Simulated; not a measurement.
Computed with an electronic-structure code, DFT, PBE, PAW with the program's default frozen-core files, scalar-relativistic.

Each compound is held at the geometry listed; prototypes and MP cells needn't be known phases (conventional cell, sites, settings):

TaO2: P-6m2, a = 2.98 Å, b = 2.98 Å, c = 6.14 Å, α = 90.00°, β = 90.00°, γ = 120.00°; Ta 1a (0.000 0.000 0.000), O 2h (0.333 0.667 0.192); MoS2 1H type, relaxed by us; 15×15×7 k mesh, smearing 0.03 eV, no spin
KTaO3: Pm-3m, a = 3.99 Å, b = 3.99 Å, c = 3.99 Å, α = 90.00°, β = 90.00°, γ = 90.00°; K 1b (0.500 0.500 0.500), Ta 1a (0.000 0.000 0.000), O 3d (0.500 0.000 0.000); COD 2102087, measured; 5×5×5 k mesh, smearing 0.01 eV, no spin
NaTaO3: Pm-3m, a = 3.93 Å, b = 3.93 Å, c = 3.93 Å, α = 90.00°, β = 90.00°, γ = 90.00°; Na 1a (0.000 0.000 0.000), Ta 1b (0.500 0.500 0.500), O 3c (0.500 0.500 0.000); COD 1542125, reported; 5×5×5 k mesh, smearing 0.03 eV, no spin
TaNi2: I4/mmm, a = 3.16 Å, b = 3.16 Å, c = 7.95 Å, α = 90.00°, β = 90.00°, γ = 90.00°; Ta 2a (0.000 0.000 0.000), Ni 4e (0.000 0.000 0.333); COD 1522278, reported; 14×14×18 k mesh, smearing 0.03 eV, cell moment 0.0 μB from parallel starts

Semilocal functionals give too small gaps and can close them; gaps under 0.4 eV may also close off the mesh.

No spin–orbit coupling, which matters for the heavy atoms here.

The table gives the Bader charge on Ta.

```tsv
compound	charge	gap
TaO2 (P-6m2)	?	none
KTaO3 (Pm-3m)	+2.92 e	2.22 eV
NaTaO3 (Pm-3m)	+2.95 e	2.41 eV
TaNi2 (I4/mmm)	?	none
```

Give the missing entry: row "TaNi2 (I4/mmm)", column "charge".

+1.16 e.

Give the missing entry: row "TaO2 (P-6m2)", column "charge".

+2.26 e.

Run times: 4 timed runs behind this (inputs of 3 to 5 atoms) needed 25 s to 3.3 min of wall time each, on 1 to 2 threads of AMD EPYC 7R43 (Zen 3) or Arm Neoverse V1 (where recorded). Some hosts were shared, and the program was a development build.
